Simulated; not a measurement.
# CaF₂: stationary points along a deformation path

These are results of DFT PBE, scalar-relativistic, plane waves, PAW, not measurements. The runs took a 420 eV cutoff, a Γ-centred 8×8×8 mesh and Gaussian smearing (0.05 eV). No spin polarisation. Energies are free energies at this smearing, counted from the undisturbed cell; pressure is positive in compression.

The undisturbed cell (relaxed at this level):

```
Ca F
1.0
     0.00000    2.75522    2.75522
     2.75522    0.00000    2.75522
     2.75522    2.75522    0.00000
Ca F
1 2
Direct
  0.00000 0.00000 0.00000
  0.25000 0.25000 0.25000
  0.75000 0.75000 0.75000
```

At fixed volume and fractional coordinates, lengths along (0.000, 0.000, 1.000) are scaled against those across it; ρ is that ratio over its starting value. V = 13.944 Å³/atom. Δσ is the stress along the axis less the mean stress across it (compression positive).

```csv
ρ,ΔE (meV/atom),Δσ (GPa),space group
0.650,754.5,73.38,I4/mmm
0.707,452.7,51.40,I4/mmm
0.780,217.1,32.24,I4/mmm
0.850,89.4,19.47,I4/mmm
0.920,23.1,9.61,I4/mmm
0.960,5.5,4.67,I4/mmm
1.000,0.0,0.00,Fm-3m
1.050,7.9,-5.67,I4/mmm
1.100,30.8,-11.31,I4/mmm
1.200,116.7,-22.99,I4/mmm
1.300,251.9,-35.59,I4/mmm
1.414,462.4,-51.16,I4/mmm
1.500,658.6,-63.59,I4/mmm
```

How does the stress give the slope of the energy, and where is the energy stationary?

Along the path d ln(length) is 2/3 d ln ρ on the axis and −1/3 d ln ρ across it, so dE/d ln ρ = −(2/3) V Δσ: the energy falls with ρ where Δσ is positive. Δσ vanishes or changes sign at ρ = 1.000 (Fm-3m), a minimum at 0.0 meV/atom. Pairs of stationary points between two samples would go unseen, and could change a minimum read from distant neighbours into a maximum. At ρ = 1.000 the cell is cubic, where symmetry alone makes the stress isotropic and the slope zero.

Which shear constant sets the curvature at ρ = 1?

For a cubic crystal E/V = (2/3) C (ln ρ)² with C = C′ = (C11 − C12)/2, so Δσ = −2C ln ρ. The parabola of Δσ against ln ρ through ρ = 0.960, 1 and 1.050 gives C ≈ 58 GPa with the ions clamped, rough because the steps are large.

Integrate that slope from ρ = 1 to 1.200 by the trapezoid rule.

With V/N in Å³ and 1 eV/Å³ = 160.2 GPa the slopes at ρ = 1.000, 1.050, 1.100, 1.200 are 0, 329, 656, 1334 meV/atom per unit of ln ρ. The steps add 8.0 + 22.9 + 86.6 = 117.5 meV/atom, against 116.7 from the energies; the trapezoid rule misses the curvature of the slope within each step.

Cost: 13 runs of about 0.51 core-minutes in all, on AMD EPYC 7R43 (Zen 3) (shared hosts).